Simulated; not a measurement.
Mn3Si:

```
Mn Si
1.0
     0.00000    2.86100    2.86100
     2.86100    0.00000    2.86100
     2.86100    2.86100    0.00000
Mn Si
3 1
Cartesian
  4.2915 4.2915 4.2915
  1.4305 1.4305 1.4305
  2.8610 2.8610 2.8610
  0.0000 0.0000 0.0000
```

Base run:

* Program: an electronic-structure code
* Functional: PBE
* Potentials or basis: built-in PAW
* Cutoff: 420 eV (not typed: the program's choice for these potentials)
* k mesh: 8 × 8 × 8
* Occupations: fermi-dirac, width 0.05 eV
* Spin: no spin polarisation

Its results: band gap on the k mesh none (metal or under the smearing width); pressure -17.5 GPa.

Task: The run is repeated on the same cell with these changes: spin from no spin polarisation to collinear spin, random start. What comes out?

Result: Band gap on the k mesh none (metal or under the smearing width); pressure -8.1 GPa; net moment 1.01 μB per cell; site moments Mn -0.84, +2.59; Si +0.04 μB.

Caveats: the starting moments weren't kept (some runs).

Time and hardware: of two timed runs behind this (PBE single point; inputs of 4 atoms), the shorter needed 2.2 s of wall time and the longer 27 s, on 2 threads of Arm Neoverse N1. The hosts were shared with other jobs. The program was a development build.
